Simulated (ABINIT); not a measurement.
# Pd (Fm-3m) in ABINIT: settings compared

Aim: see how the results for Pd move with the level of theory and the settings. Levels: rPW86PBE, LDA-Teter, LDA-PZ, revPBE, PBE. Tasks: equation of state, band structure.

All numbers are computed with ABINIT 10.8.3 (patched build); they aren't measurements. Logs are shortened: lines on timing, memory, paths and dates and some standing lists are left out, and cuts for length are marked. The log counts tension as positive stress, the text compression.

### Step 1. Starting point

The structure is cubic, space group Fm-3m (No. 225). The conventional cell has a = 3.893 Å, b = 3.893 Å, c = 3.893 Å, α = 90.00°, β = 90.00°, γ = 90.00°. Pd (site symmetry m-3m) is surrounded by 12 Pd at 2.75 Å.

### Step 2. Equation of state, rPW86PBE

File run.abi:

```
# Datasets: one volume each
ndtset 7
getwfk -1
scalecart1 3*0.9795861087
scalecart2 3*0.9864848297
scalecart3 3*0.9932883884
scalecart4 3*1.0000000000
scalecart5 3*1.0066227096
scalecart6 3*1.0131594038
scalecart7 3*1.0196128224

# Pseudopotentials
pp_dirpath "./"
pseudos "Pd.GGA_PBE-JTH.xml"

# Structure
acell 3*1.0 Angstrom
rprim
     0.0000000000     1.9465000000     1.9465000000
     1.9465000000     0.0000000000     1.9465000000
     1.9465000000     1.9465000000     0.0000000000
ntypat 1
znucl 46
natom 1
typat 1
xred
     0.0000000000     0.0000000000     0.0000000000

# Plane-wave basis
ecut 23.0
pawecutdg 45.0

# k points
kptopt 1
ngkpt 12 12 12
nshiftk 1
shiftk 0.0 0.0 0.0

# Exchange and correlation
ixc -144130

# Bands and occupations
nband 13
occopt 3
tsmear 0.05 eV

# SCF cycle
nstep 100
tolvrs 1.0e-9

# Output
iomode 3
prtwf 1
prtden 0
prteig 0
prtebands 0
enunit 1
```

Potentials or basis: JTH PAW PBE v2.0.

Launch:

```sh
$ abinit run.abi > log 2>&1
```

run.abo:

```text
.Version 10.8.3 of ABINIT
 DATASET    1 : space group Fm -3 m (#225); Bravais cF (face-center cubic)
================================================================================
 Values of the parameters that define the memory need for DATASET  1.
     intxc =       0    ionmov =       0      iscf =      17    lmnmax =      18
     lnmax =       6     mgfft =      24  mpssoang =       3    mqgrid =    3001
     natom =       1  nloc_mem =       2    nspden =       1   nspinor =       1
    nsppol =       1      nsym =      48    n1xccc =       1    ntypat =       1
    occopt =       3   xclevel =       2
       mpw =         516          nfft =       13824          nkpt =          72
 PAW method is used; the additional fine FFT grid is defined by:
   mgfftf=        32    nfftf =     32768
================================================================================
================================================================================
[... 71 lines left out ...]
 DATASET    7 : space group Fm -3 m (#225); Bravais cF (face-center cubic)
================================================================================
 Values of the parameters that define the memory need for DATASET  7.
     intxc =       0    ionmov =       0      iscf =      17    lmnmax =      18
     lnmax =       6     mgfft =      24  mpssoang =       3    mqgrid =    3001
     natom =       1  nloc_mem =       2    nspden =       1   nspinor =       1
    nsppol =       1      nsym =      48    n1xccc =       1    ntypat =       1
    occopt =       3   xclevel =       2
       mpw =         564          nfft =       13824          nkpt =          72
 PAW method is used; the additional fine FFT grid is defined by:
   mgfftf=        36    nfftf =     46656
================================================================================
================================================================================

--------------------------------------------------------------------------------
------------- Echo of variables that govern the present computation ------------
--------------------------------------------------------------------------------
 -outvars: echo values of preprocessed input variables --------
            acell      1.8897261259E+00  1.8897261259E+00  1.8897261259E+00 Bohr
              amu      1.06420000E+02
             ecut      2.30000000E+01 Hartree
           enunit           1
           getwfk          -1
                       outvar_i_n : Printing only first  50 k-points.
              ixc     -144130
           jdtset        1    2    3    4    5    6    7
                       outvar_i_n : Printing only first  50 k-points.
         kptrlatt       12    0    0      0   12    0      0    0   12
          kptrlen1     6.11493911E+01
          kptrlen2     6.15800348E+01
          kptrlen3     6.20047382E+01
          kptrlen4     6.24237018E+01
          kptrlen5     6.28371158E+01
          kptrlen6     6.32451605E+01
          kptrlen7     6.36480068E+01
            natom           1
[... 96 lines left out ...]
 Pseudopotential format is: paw10
 basis_size (lnmax)=  6 (lmn_size= 18), orbitals=   0   0   1   1   2   2
 Spheres core radius: rc_sph= 2.51164926
 Shapefunction is SIN type: shapef(r)=[sin(pi*r/rshp)/(pi*r/rshp)]**2
 Radius for shape functions =  2.51164926
 Compensation charge density is not taken into account in XC energy/potential

   8.19652814E+02                                ecore*ucvol(ha*bohr**3)
--------------------------------------------------------------------------------

================================================================================

--- !BeginCycle
iteration_state: {dtset: 1, }
solver: {iscf: 17, nstep: 100, nline: 4, wfoptalg: 10, }
tolerances: {tolvrs: 1.00E-09, }
...
[... 1076 lines left out ...]
 getcut: wavevector=  0.0000  0.0000  0.0000  ngfft=  36  36  36
         ecut(hartree)=     45.000   => boxcut(ratio)=   2.24764

 getcut : COMMENT -
  Note that boxcut > 2.2 ; recall that boxcut=Gcut(box)/Gcut(sphere) = 2
  is sufficient for exact treatment of convolution.
  Such a large boxcut is a waste : you could raise ecut
  e.g. ecut=   56.833923 Hartrees makes boxcut=2

--------------------------------------------------------------------------------

-inwffil : will read wavefunctions from disk file runo_DS6_WFK.nc

================================================================================
[... 142 lines left out ...]
-Cartesian components of stress tensor (GPa)         [Pressure=  6.5931E+00 GPa]
- sigma(1 1)= -6.59308202E+00  sigma(3 2)=  0.00000000E+00
- sigma(2 2)= -6.59308202E+00  sigma(3 1)=  0.00000000E+00
- sigma(3 3)= -6.59308202E+00  sigma(2 1)=  0.00000000E+00

== END DATASET(S) ==============================================================
================================================================================

 -outvars: echo values of variables after computation  --------
            acell      1.8897261259E+00  1.8897261259E+00  1.8897261259E+00 Bohr
           etotal1    -1.2887673468E+02
           etotal2    -1.2887888307E+02
           etotal3    -1.2888063362E+02
           etotal4    -1.2888204301E+02
           etotal5    -1.2888314362E+02
           etotal6    -1.2888396487E+02
           etotal7    -1.2888451725E+02
            fcart1    -0.0000000000E+00 -0.0000000000E+00 -0.0000000000E+00
            fcart2    -0.0000000000E+00 -0.0000000000E+00 -0.0000000000E+00
            fcart3    -0.0000000000E+00 -0.0000000000E+00 -0.0000000000E+00
            fcart4    -0.0000000000E+00 -0.0000000000E+00 -0.0000000000E+00
            fcart5    -0.0000000000E+00 -0.0000000000E+00 -0.0000000000E+00
            fcart6    -0.0000000000E+00 -0.0000000000E+00 -0.0000000000E+00
            fcart7    -0.0000000000E+00 -0.0000000000E+00 -0.0000000000E+00
            rprim1     0.0000000000E+00  1.9067643606E+00  1.9067643606E+00
                       1.9067643606E+00  0.0000000000E+00  1.9067643606E+00
                       1.9067643606E+00  1.9067643606E+00  0.0000000000E+00
[... 17 lines left out ...]
                       1.9846763588E+00  1.9846763588E+00  0.0000000000E+00
           strten1    -1.1840297904E-03 -1.1840297904E-03 -1.1840297904E-03
                       0.0000000000E+00  0.0000000000E+00  0.0000000000E+00
           strten2    -9.7143862565E-04 -9.7143862565E-04 -9.7143862565E-04
                       0.0000000000E+00  0.0000000000E+00  0.0000000000E+00
           strten3    -7.8567623232E-04 -7.8567623232E-04 -7.8567623232E-04
                       0.0000000000E+00  0.0000000000E+00  0.0000000000E+00
           strten4    -6.2571795034E-04 -6.2571795034E-04 -6.2571795034E-04
                       0.0000000000E+00  0.0000000000E+00  0.0000000000E+00
           strten5    -4.7642712232E-04 -4.7642712232E-04 -4.7642712232E-04
                       0.0000000000E+00  0.0000000000E+00  0.0000000000E+00
           strten6    -3.4549872976E-04 -3.4549872976E-04 -3.4549872976E-04
                       0.0000000000E+00  0.0000000000E+00  0.0000000000E+00
           strten7    -2.2409430291E-04 -2.2409430291E-04 -2.2409430291E-04
                       0.0000000000E+00  0.0000000000E+00  0.0000000000E+00
 Calculation completed.
```

Run time: 3.1 min. Hardware: 1 thread of Arm Neoverse V2, shared host; peak memory 0.15 GiB.

What came out:

* Equilibrium volume: 16.26 Å³/atom (rough: see the caveat)
* Bulk modulus: 153 GPa (rough)

Energy against volume, from the lowest point:
| volume (Å³/atom) | energy (meV/atom) |
| --- | --- |
| 13.865 | 211.77 |
| 14.160 | 153.31 |
| 14.455 | 105.68 |
| 14.750 | 67.33 |
| 15.045 | 37.38 |
| 15.340 | 15.03 |
| 15.635 | 0.00 |

Caveat: pressures at fixed basis lie under the slope of the energies; the minimum lies near or beyond the end of the volumes run; the PAW data sets were made with another functional, which shifts forces and pressure a little.

### Step 3. Band structure, LDA-Teter

File run.abi:

```
# Datasets: ground state, then fixed potential
ndtset 2

# Pseudopotentials
pp_dirpath "./"
pseudos "Pd.LDA_PW-JTH.xml"

# Structure
acell 3*1.0 Angstrom
rprim
     0.0000000000     1.9465000000     1.9465000000
     1.9465000000     0.0000000000     1.9465000000
     1.9465000000     1.9465000000     0.0000000000
ntypat 1
znucl 46
natom 1
typat 1
xred
     0.0000000000     0.0000000000     0.0000000000

# Plane-wave basis
ecut 23.0
pawecutdg 45.0

# Exchange and correlation
ixc 1

# Bands and occupations
occopt 3
tsmear 0.05 eV

# SCF cycle
nstep 100

# Output
iomode 3
prtwf 0
prteig 0
prtebands 0
prtden1 1

# Dataset 1
kptopt1 1
ngkpt1 12 12 12
nshiftk1 1
shiftk1 0.0 0.0 0.0
nband1 13
tolvrs1 1.0e-9

# Dataset 2: bands along G-X-W-K-G-L-U-W-L-K
iscf2 -2
getden2 1
nband2 17
nbdbuf2 2
tolwfr2 1.0e-12
kptopt2 -9
ndivsm2 8
prteig2 1
kptbounds2
     0.0000000000     0.0000000000     0.0000000000
     0.5000000000     0.0000000000     0.5000000000
     0.5000000000     0.2500000000     0.7500000000
     0.3750000000     0.3750000000     0.7500000000
     0.0000000000     0.0000000000     0.0000000000
     0.5000000000     0.5000000000     0.5000000000
     0.6250000000     0.2500000000     0.6250000000
     0.5000000000     0.2500000000     0.7500000000
     0.5000000000     0.5000000000     0.5000000000
     0.3750000000     0.3750000000     0.7500000000
```

Potentials or basis: JTH PAW LDA v2.0.

Launch:

```sh
$ abinit run.abi > log 2>&1
```

Run time: 51 s. Hardware: 1 thread of Arm Neoverse V2, shared host; peak memory 0.11 GiB.

It converged, with:

```
Free energy                                           : -3512.3477 eV
Pressure                                              : -8.7 GPa
Band gap on the k mesh                                : none (metal or under the smearing width)
Valence electrons inside the program's atomic spheres : Pd 16.91 (radii [1.3291] Å)
```

Levels at the corners of the path, in eV from the Fermi level:
| point | band 7 | band 8 | band 9 | band 10 | band 11 | band 12 |
| --- | --- | --- | --- | --- | --- | --- |
| Γ | -2.86 | -2.86 | -1.21 | -1.21 | 17.09 | 21.82 |
| X | -0.02 | 0.31 | 0.31 | 3.31 | 10.61 | 13.07 |
| W | -3.40 | -1.31 | 0.31 | 8.86 | 8.86 | 10.12 |
| K | -1.98 | -0.93 | -0.15 | 7.08 | 7.98 | 10.70 |
| Γ | -2.86 | -2.86 | -1.21 | -1.21 | 17.09 | 21.82 |
| L | -2.89 | 0.00 | 0.00 | 1.01 | 7.18 | 16.47 |
| U | -1.98 | -0.93 | -0.15 | 7.08 | 7.98 | 10.70 |
| W | -3.40 | -1.31 | 0.31 | 8.86 | 8.86 | 10.12 |
| L | -2.89 | 0.00 | 0.00 | 1.01 | 7.18 | 16.47 |
| K | -1.98 | -0.93 | -0.15 | 7.08 | 7.98 | 10.70 |

### Step 4. Band structure, LDA-PZ

Changes to run.abi since step 3:

```diff
@@ -5,10 +5,10 @@
 pp_dirpath "./"
-pseudos "Pd.LDA_PW-JTH.xml"
+pseudos "Pd.upf"
 
 # Structure
-acell 3*1.0 Angstrom
+acell 3*1.0
 rprim
-     0.0000000000     1.9465000000     1.9465000000
-     1.9465000000     0.0000000000     1.9465000000
-     1.9465000000     1.9465000000     0.0000000000
+     0.0000000000     3.6783519016     3.6783519016
+     3.6783519016     0.0000000000     3.6783519016
+     3.6783519016     3.6783519016     0.0000000000
 ntypat 1
@@ -21,7 +21,6 @@
 # Plane-wave basis
-ecut 23.0
-pawecutdg 45.0
+ecut 41.0
 
 # Exchange and correlation
-ixc 1
+ixc 2
 
@@ -39,2 +38,3 @@
 prtebands 0
+enunit 1
 prtden1 1
@@ -47,3 +47,3 @@
 nband1 13
-tolvrs1 1.0e-9
+tolvrs1 1.0e-10
```

Potentials or basis: PseudoDojo NC SR LDA v0.4.1 standard.

Launch:

```sh
$ abinit run.abi > log 2>&1
```

Wall time 47 s (1 thread of Arm Neoverse V2, shared host); peak memory 0.11 GiB.

It converged, with:

| Item | Value |
| --- | --- |
| Free energy | -3672.2810 eV |
| Pressure | -8.7 GPa |
| Band gap on the k mesh | none (metal or under the smearing width) |
| Valence electrons inside the program's atomic spheres | Pd 15.25 (radii [1.0584] Å) |

Levels at the corners of the path, in eV from the Fermi level:
```
point  band 6  band 7  band 8  band 9  band 10  band 11  band 12  band 13
    Γ   -2.86   -2.86   -2.86   -1.21    -1.21    17.41    22.09    22.09
    X   -5.14   -0.02    0.31    0.31     3.26    10.69    13.15    13.15
    W   -3.41   -3.41   -1.31    0.31     8.84     8.84    10.26    11.63
    K   -4.17   -1.99   -0.93   -0.15     7.06     8.02    10.77    15.85
    Γ   -2.86   -2.86   -2.86   -1.21    -1.21    17.41    22.09    22.09
    L   -2.89   -2.89    0.00    0.00     0.94     7.23    16.74    21.09
    U   -4.17   -1.99   -0.93   -0.15     7.06     8.02    10.77    15.85
    W   -3.41   -3.41   -1.31    0.31     8.84     8.84    10.26    11.63
    L   -2.89   -2.89    0.00    0.00     0.94     7.23    16.74    21.09
    K   -4.17   -1.99   -0.93   -0.15     7.06     8.02    10.77    15.85
```

(Part 1 of 2 ends here.)
